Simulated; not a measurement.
**S$_{2}$NO: input, output and frames of a trajectory**

Level of theory: DFT PBE+D3(BJ), scalar-relativistic, plane waves, PAW. The runs took a 420 eV cutoff, a shifted (0.5, 0.5, 0.5 steps) 2×2×2 mesh and Fermi–Dirac smearing (0.33 eV). The mesh is coarse. No spin polarisation.

32 atoms, starting at 1.06 times the perfect crystal's volume (space group P-1); Langevin thermostat at 3800 K (friction 0.02 fs⁻¹), fixed cell; 81 steps of 2 fs. The run is short and not equilibrated.

The calculation finished and met its thresholds.

Time: 14 min on 4 threads of Arm Neoverse V2, on a shared host, peak memory 2 GiB.

Command:
```bash
dft run input.yaml --threads 4 --pin off --max-ram 9216MiB --backend cpu --events-out ev --progress --plain --runs-dir out
```

Input:
```yaml
crystal:
  lattice:
    - [2.46067548, 7.8627230515, -0.1833279325]
    - [8.3991994228, 0.0468630979, -0.0130264027]
    - [0.49682933, 3.8157656521, -9.8609068956]
  atoms:
    - { symbol: S, position: [1.0252295508, 0.6307189271, 0.3355295845] }
    - { symbol: S, position: [1.0015253789, 0.1667701355, 0.3780026697] }
    - { symbol: S, position: [0.2025561914, 0.8808707681, 0.7117154213] }
    - { symbol: S, position: [0.2278483789, 0.3502985855, 0.7084422526] }
    - { symbol: S, position: [0.7896718652, 0.1075867661, 0.3234468082] }
    - { symbol: S, position: [0.8487248858, 0.5756539987, 0.2558233089] }
    - { symbol: S, position: [0.6371421891, 0.0030681762, 0.7264016195] }
    - { symbol: S, position: [0.6859442905, 0.5508861883, 0.6386174411] }
    - { symbol: S, position: [0.8094990179, 0.6623316913, 0.0008568965] }
    - { symbol: S, position: [0.7389175021, 0.2194638929, 0.0684569536] }
    - { symbol: S, position: [0.3523757504, 0.2482236629, 0.9270778397] }
    - { symbol: S, position: [0.2820237768, 0.7577731761, 0.9564647238] }
    - { symbol: S, position: [0.3909484637, 0.9769042485, 0.2787379705] }
    - { symbol: S, position: [0.3801142221, 0.4385811745, 0.311592673] }
    - { symbol: S, position: [0.0161369278, 0.3461934909, 0.6506695338] }
    - { symbol: S, position: [0.0094231844, 0.8577629245, 0.6396158165] }
    - { symbol: "N", position: [0.8935673337, 0.663172794, 0.1031652356] }
    - { symbol: "N", position: [0.8445109599, 0.1985068654, 0.1752622724] }
    - { symbol: "N", position: [0.1986097153, 1.034453982, 0.2635074642] }
    - { symbol: "N", position: [0.2399208753, 0.5024458102, 0.2411009058] }
    - { symbol: "N", position: [0.8219918827, -0.0305508479, 0.7509142194] }
    - { symbol: "N", position: [0.8515342737, 0.5331000718, 0.681978722] }
    - { symbol: "N", position: [0.1971583836, 0.2590393838, 0.8614848858] }
    - { symbol: "N", position: [0.183839056, 0.779022041, 0.846130471] }
    - { symbol: O, position: [0.5927380837, 0.147014507, 0.0872643406] }
    - { symbol: O, position: [0.673103958, 0.5622958589, 0.0252344527] }
    - { symbol: O, position: [0.6518061519, 0.9087328445, 0.5990569019] }
    - { symbol: O, position: [0.6773228117, 0.3899202816, 0.5772184065] }
    - { symbol: O, position: [0.435245328, 0.8439226824, 0.9046333693] }
    - { symbol: O, position: [0.4740929314, 0.3623054859, 0.876531623] }
    - { symbol: O, position: [0.3976505707, 0.0426544588, 0.410223034] }
    - { symbol: O, position: [0.3307410718, 0.505136683, 0.4487736101] }
basis:
  ecutwfc: 420
kpoints:
  mp_grid: { grid: [2, 2, 2], shift: [0.5, 0.5, 0.5] }
hamiltonian:
  xc: pbe
  dispersion: d3bj
scf:
  occupations: { method: fermi_dirac, width: 0.3275 }
  lower_state_search: "off"
  convergence: { dr2_threshold: 1.0e-07 }
output:
  forces: true
  stress: true
md:
  timestep: 2.0
  n_steps: 81
  ensemble: nvt_langevin
  temperature: 3800.0
  initial_velocities: maxwell_boltzmann
  seed: 54273
  friction: 0.02
```

Output (its end):
```
...
  E_closure    = 0.000000  (closes the sum)
  Σ components = -22014.082774   (vs F -22014.082774, Δ=0.00e0)
--- Forces (eV/Å), atoms counted from 1 ---
  atom   1  S      0.57012215     3.07152587     1.37274392
  atom   2  S     -0.24859202     2.09917673     2.09649768
  atom   3  S      0.42968343     3.26915843    -0.32432875
  atom   4  S     -0.93624470     0.53604446    -2.83491817
  atom   5  S      1.23410876     0.08934893     0.51723596
  atom   6  S      0.74664074    -2.99397039     0.99051769
  atom   7  S     -2.86364741    -1.67356966    -1.11136545
  atom   8  S     -0.32445868     1.61482988     1.02876724
  atom   9  S      0.46534303     3.67069244     0.11000335
  atom  10  S      7.02066565    -2.43977848    -4.51313063
  atom  11  S     -0.55432093     1.70002011     2.91094573
  atom  12  S      5.32410914     4.95382261   -11.37723416
  atom  13  S      2.17597862    -2.92705996    -1.34430367
  atom  14  S      1.62458165    -2.86907770    -4.11875341
  atom  15  S      1.79206368     0.82659165     1.05861416
  atom  16  S     -1.02504958    -2.61369123     1.27592242
  atom  17  N     -0.19273853     0.83639927     0.34710670
  atom  18  N     -1.43495782     1.45111763     2.08062372
  atom  19  N      0.25111187     1.13513048    -1.22295517
  atom  20  N     -0.91977676    -0.88638084    -1.11708019
  atom  21  N      6.05573975     2.73085022     0.10897924
  atom  22  N     -1.25546107    -3.59884850    -3.41641172
  atom  23  N      1.47460345    -0.16295002     2.19132249
  atom  24  N     -0.89516142    -6.97249735     9.31532454
  atom  25  O     -6.50828608     0.69513468     0.74095244
  atom  26  O     -0.36623170    -2.38249696    -1.09199733
  atom  27  O     -2.89782352    -1.16231973     0.27238328
  atom  28  O     -0.61233012     0.81954017     1.26365256
  atom  29  O     -3.43585051     0.56037288     1.12052008
  atom  30  O     -0.64749149    -0.36140988    -0.65610298
  atom  31  O     -2.01539751    -0.69942126     1.34449215
  atom  32  O     -2.03092603     1.68378046     2.98190655
  max |Σ_I F_I| component: 6.97e-5 eV/Å
--- Stress (GPa, compression-positive) ---
        3.969576       1.239963      -0.215661
        1.239963       0.109894      -2.801533
       -0.215660      -2.801533       0.462762
  P = ⅓ Tr σ = 1.5141 GPa (15.141 kbar)
--- MD trajectory: 81 steps, t = 0.0 → 162.0 fs ---
  final state: T = 3618.5 K   F+E_penalty+E_count = -22014.08277444 eV   E_kin = 14.967080 eV
```

Frames along the run (Å, eV/Å; dE is the potential energy from the first frame):

```xyz
32
Lattice="2.461 7.863 -0.183 8.399 0.047 -0.013 0.497 3.816 -9.861" Properties=species:S:1:pos:R:3:forces:R:3 pbc="T T T" time_fs=0.00 dE_eV=0.0000 T_K=3681
S     7.987    9.371   -3.505   -0.007   -0.514    0.472
S     4.053    9.325   -3.913   -0.992   -0.164    0.398
S     8.251    4.350   -7.067    0.734    0.825    0.372
S     3.855    4.511   -7.032    0.443   -0.050   -0.547
S     3.007    7.448   -3.336    0.979    1.255    0.365
S     7.051    7.676   -2.686    0.327    0.717    0.349
S     1.954    7.782   -7.280   -1.326   -0.093    2.125
S     6.632    7.856   -6.430   -2.491   -0.758    0.870
S     7.555    6.399   -0.165   -2.225   -3.271    1.871
S     3.696    6.081   -0.813    1.321    3.111   -0.182
S     3.413    6.320   -9.210    1.683   -1.327    0.550
S     7.534    5.903   -9.493    2.157   -0.048    3.279
S     9.306    4.183   -2.833    0.762   -0.118   -2.244
S     4.774    4.198   -3.148   -0.480    0.340    1.773
S     3.271    2.626   -6.424   -0.691    0.136   -0.149
S     7.545    2.555   -6.320   -1.152    1.706    1.205
N     7.820    7.451   -1.190    0.401    1.779   -2.558
N     3.832    7.318   -1.886   -0.805   -2.188    0.873
N     9.308    2.616   -2.648    0.063    0.090   -0.541
N     4.930    2.830   -2.428   -0.283   -0.815   -0.373
N     2.139    9.327   -7.555    0.813   -2.049   -0.921
N     6.912    9.323   -6.888   -0.203    0.446   -0.155
N     3.089    4.850   -8.535    0.602    1.496    0.065
N     7.416    4.711   -8.387   -0.937    0.560   -2.126
O     2.737    5.000   -0.971   -1.154   -0.901   -0.574
O     6.392    5.415   -0.380    1.928    1.426    0.036
O     9.534    7.453   -6.039    1.458    0.709   -1.785
O     5.228    7.546   -5.821    2.553    0.693   -0.898
O     8.609    6.914   -9.011   -1.709   -1.103   -1.508
O     4.645    7.089   -8.735   -1.740   -1.115   -0.461
O     1.541    4.694   -4.119   -0.845   -0.871    2.199
O     5.280    4.337   -4.493    0.814    0.095   -1.778
32
Lattice="2.461 7.863 -0.183 8.399 0.047 -0.013 0.497 3.816 -9.861" Properties=species:S:1:pos:R:3:forces:R:3 pbc="T T T" time_fs=32.00 dE_eV=4.2915 T_K=2644
S     7.961    8.921   -3.859    0.331    1.608    0.968
S     3.979    9.246   -4.148    1.830    1.471   -0.460
S     8.575    4.367   -6.895   -0.331    2.376   -1.682
S     4.090    4.534   -6.775   -0.633    0.137   -1.402
S     3.018    7.739   -3.274   -3.392   -0.455   -2.911
S     7.102    7.517   -2.817    0.096   -0.339    1.613
S     2.205    7.812   -7.448   -4.200    1.553    2.446
S     6.608    7.895   -6.673    0.519   -0.091   -0.562
S     7.435    6.468   -0.036    0.561    1.141   -1.351
S     3.530    6.009   -0.800    5.950    6.841   -0.969
S     3.477    5.937   -9.464    1.002    0.933    2.019
S     7.396    5.905   -9.316    4.063    0.154    0.069
S     9.025    4.188   -2.961    1.524    1.311   -2.673
S     5.170    4.128   -3.024    1.004    0.977   -1.511
S     3.314    2.693   -6.272   -0.321    0.651    0.281
S     7.533    2.916   -6.258    0.418   -2.969   -0.304
N     8.015    7.425   -1.278   -1.653   -1.682    0.338
N     3.378    6.938   -2.063    2.154   -1.268    3.529
N     9.458    2.716   -3.124   -0.780    0.766    0.803
N     5.043    2.665   -2.563    0.197   -1.000   -1.441
N     2.643    9.384   -7.497   -1.860   -1.569    1.135
N     6.869    9.419   -6.933   -0.174   -0.153   -0.118
N     3.369    4.686   -8.382    1.009    1.679   -0.455
N     7.428    4.904   -8.135   -0.298   -0.075    0.467
O     2.535    5.099   -0.768   -7.216   -6.084    0.117
O     6.153    5.697   -0.111    1.088    0.408   -0.539
O     9.064    7.468   -6.740    4.709    1.264   -1.740
O     5.402    7.492   -5.934   -0.583    0.030    0.294
O     8.818    6.402   -9.730   -2.857   -0.328    0.204
O     4.044    7.372   -9.091   -0.163   -4.066   -0.372
O     1.082    5.125   -4.080   -0.948   -1.802    2.239
O     5.834    4.662   -4.320   -1.047   -1.418    1.965
32
Lattice="2.461 7.863 -0.183 8.399 0.047 -0.013 0.497 3.816 -9.861" Properties=species:S:1:pos:R:3:forces:R:3 pbc="T T T" time_fs=64.00 dE_eV=6.9446 T_K=3689
S     8.315    8.944   -3.820   -2.185    1.322    1.052
S     3.880    9.388   -3.996   -0.680    0.203    0.006
S     8.667    4.609   -6.732   -0.660   -0.706   -0.742
S     4.247    4.711   -6.674   -0.217   -0.652   -1.642
S     2.528    7.900   -3.180    1.085   -1.309    0.193
S     6.979    7.957   -2.286    0.201   -0.631   -1.173
S     1.678    7.577   -7.435    1.246    3.718    0.606
S     6.516    7.972   -6.998   -2.658    0.836    0.703
S     7.612    6.511    0.102   -2.500   -1.226   -2.309
S     3.446    6.416   -0.511    6.661    6.088   -4.786
S     3.170    5.588   -9.442    3.436    0.000    1.892
S     7.628    6.096   -9.275    3.120   -0.336   -0.696
S     8.622    4.273   -3.006    1.215    0.512   -1.669
S     5.477    3.943   -2.825   -1.101   -0.372    0.679
S     3.303    2.990   -5.883    0.619   -1.181   -0.693
S     7.715    2.685   -6.301    0.834   -1.059   -0.897
N     8.015    7.342   -1.259    0.537   -0.124    1.953
N     3.504    7.145   -2.166   -0.170   -0.738    2.998
N     8.887    2.660   -3.014    0.353    2.559   -0.248
N     5.144    2.468   -2.901    0.418   -2.817    1.381
N     2.711    8.906   -7.168   -2.115   -0.631    0.447
N     6.695    9.572   -6.759   -1.191   -0.171    0.533
N     3.879    4.467   -8.329   -1.577    1.342   -0.104
N     7.589    5.298   -7.774    0.420    0.452   -1.963
O     2.424    5.568   -0.232   -6.827   -4.953    1.741
O     6.266    5.760   -0.196    2.326    1.241    1.043
O     8.609    8.031   -7.443    2.803   -0.480   -0.359
O     5.403    7.133   -6.424    0.604    1.415    0.171
O     8.985    6.475  -10.191   -3.441   -1.133    3.072
O     3.940    6.910   -9.353   -1.403   -1.433   -0.441
O     0.804    5.301   -3.998   -0.697   -2.488    2.027
O     5.831    4.292   -4.172    1.547    2.748   -2.774
32
Lattice="2.461 7.863 -0.183 8.399 0.047 -0.013 0.497 3.816 -9.861" Properties=species:S:1:pos:R:3:forces:R:3 pbc="T T T" time_fs=98.00 dE_eV=11.5177 T_K=4074
S     8.217    9.020   -3.972    0.974   -2.679   -4.010
S     3.604    9.121   -3.737    0.300    1.820   -1.695
S     8.855    5.014   -6.629   -1.289    0.792   -2.353
S     4.407    4.794   -6.812   -0.099   -0.123    0.669
S     2.268    7.856   -2.937   -0.329   -1.219    0.187
S     7.013    8.748   -1.630    1.336   -1.934    1.008
S     1.430    7.736   -7.140   -2.995    1.822   -1.454
S     5.726    8.457   -7.309    0.507    6.593   -3.084
S     7.642    6.662    0.220   -0.768   -0.992   -2.156
S     3.379    6.764   -0.460    8.067    2.206   -3.601
S     3.403    5.455   -9.598    0.160    4.029    1.520
S     7.719    6.738   -9.442    4.868   -1.165    0.131
S     8.476    4.217   -2.957    4.884   -2.557   -2.059
S     5.652    4.000   -2.879    0.458   -1.315   -2.149
S     3.547    3.233   -5.532    0.221   -0.520   -0.817
S     8.336    2.507   -6.374   -0.041    0.065    0.548
N     8.315    7.684   -1.175   -2.823    0.525    1.383
N     3.479    7.569   -1.813   -1.066   -1.903    1.152
N     9.043    2.523   -2.674   -1.514    3.396    0.319
N     5.591    2.270   -2.807   -0.728    4.332    2.860
N     2.445    8.985   -7.452    0.190   -0.515    0.925
N     6.155    9.566   -6.262   -0.468    2.026    0.138
N     3.665    4.569   -8.219   -0.383    0.684   -1.830
N     7.826    5.698   -7.609    0.009   -0.977    1.168
O     2.301    6.420    0.298   -6.925   -1.597    3.156
O     6.555    5.625   -0.242    1.719    1.923    0.573
O     8.258    8.312   -7.568    3.429   -1.132    0.932
O     5.727    7.356   -6.501   -0.673   -7.445    3.665
O     9.266    6.602   -9.875   -4.235    0.677    0.876
O     3.580    7.121   -9.639    0.221   -5.002    0.334
O     1.141    4.702   -3.990   -2.267   -0.048    1.683
O     6.222    4.292   -4.311   -0.739    0.232    1.979
32
Lattice="2.461 7.863 -0.183 8.399 0.047 -0.013 0.497 3.816 -9.861" Properties=species:S:1:pos:R:3:forces:R:3 pbc="T T T" time_fs=130.00 dE_eV=13.1190 T_K=4011
S     8.241    9.110   -3.893   -0.152   -4.291   -2.058
S     3.377    9.058   -3.894    0.828   -3.291   -2.450
S     9.014    5.542   -6.918    1.181   -2.385    0.757
S     4.352    4.934   -6.655   -0.174    0.676   -1.768
S     2.166    7.463   -3.016    1.185    0.340    1.148
S     7.313    9.008   -1.448    1.177   -3.421    1.385
S     1.216    8.006   -7.218   -3.758    0.375    1.373
S     5.426    9.026   -7.536    0.059   -0.324   -0.925
S     7.660    6.446    0.128    1.743    2.337    2.766
S     3.288    7.233   -0.150    2.890    1.203   -4.378
S     3.549    5.448   -9.588   -0.544    2.920   -3.030
S     7.769    7.070   -9.121    4.008   -2.435   -0.641
S     9.115    3.954   -2.940   -0.562    1.418   -1.373
S     5.842    3.900   -3.288    2.683    6.446   -2.959
S     3.834    3.312   -5.424   -1.021   -1.596   -0.560
S     8.605    3.148   -6.304   -0.212   -0.926   -0.336
N     7.974    7.502   -0.905   -0.891    4.144   -1.471
N     3.227    7.543   -1.731    1.261   -0.990    0.570
N     8.557    2.380   -3.074    0.214    4.239    1.781
N     5.888    2.487   -2.820   -0.229    1.176    0.781
N     2.434    8.802   -6.959    1.516    2.388    0.515
N     5.404    9.944   -6.284    0.881    1.802    1.243
N     3.679    4.692   -8.302    0.821   -1.408    4.271
N     7.598    5.920   -7.214   -0.864   -0.028   -1.545
O     1.971    7.107    0.305   -4.428   -1.051    3.040
O     6.992    5.434   -0.592   -2.662   -4.260   -2.024
O     8.068    8.368   -6.747    4.801    0.875   -0.508
O     6.081    7.718   -7.258   -2.307    0.069   -0.130
O     9.411    6.697   -9.445   -4.785    0.944    0.424
O     3.779    6.927   -9.891    0.013   -1.550    1.002
O     1.130    4.768   -4.186   -0.095   -2.117    2.241
O     6.711    4.367   -4.615   -2.577   -1.282    2.859
32
Lattice="2.461 7.863 -0.183 8.399 0.047 -0.013 0.497 3.816 -9.861" Properties=species:S:1:pos:R:3:forces:R:3 pbc="T T T" time_fs=162.00 dE_eV=14.8038 T_K=3618
S     8.031    9.039   -4.007    0.570    3.072    1.373
S     3.303    8.616   -4.074   -0.249    2.099    2.096
S     8.993    5.066   -7.167    0.430    3.269   -0.324
S     4.140    5.282   -6.658   -0.936    0.536   -2.835
S     2.154    7.247   -2.903    1.234    0.089    0.517
S     7.369    9.002   -1.487    0.747   -2.994    0.991
S     1.171    7.982   -6.730   -2.864   -1.674   -1.111
S     5.352    9.480   -7.857   -0.324    1.615    1.029
S     7.493    5.934    0.198    0.465    3.671    0.110
S     3.018    7.607   -0.094    7.021   -2.440   -4.513
S     3.735    5.452   -9.872   -0.554    1.700    2.911
S     7.622    6.687   -8.829    5.324    4.954  -11.377
S     9.144    3.943   -2.914    2.176   -2.927   -1.344
S     6.124    4.445   -3.219    1.625   -2.869   -4.119
S     3.749    3.290   -5.208    1.792    0.827    1.059
S     8.685    3.406   -6.516   -1.025   -2.614    1.276
N     7.625    7.402   -1.300   -0.193    0.836    0.347
N     3.380    6.986   -1.739   -1.435    1.451    2.081
N     8.979    2.147   -2.822    0.251    1.135   -1.223
N     6.237    2.418   -2.932   -0.920   -0.886   -1.117
N     2.282    8.645   -6.160    6.056    2.731    0.109
N     5.458   10.650   -6.594   -1.255   -3.599   -3.416
N     3.315    4.992   -8.123    1.475   -0.163    2.191
N     7.465    5.905   -7.708   -0.895   -6.972    9.315
O     1.701    7.802    0.268   -6.508    0.695    0.741
O     7.249    5.001   -0.876   -0.366   -2.382   -1.092
O     8.532    8.035   -5.630   -2.898   -1.162    0.272
O     6.170    8.233   -7.953   -0.612    0.820    1.264
O     9.155    6.557   -9.442   -3.436    0.560    1.121
O     4.284    6.849   -9.644   -0.647   -0.361   -0.656
O     1.881    4.462   -3.789   -2.015   -0.699    1.344
O     6.999    4.170   -4.645   -2.031    1.684    2.982
```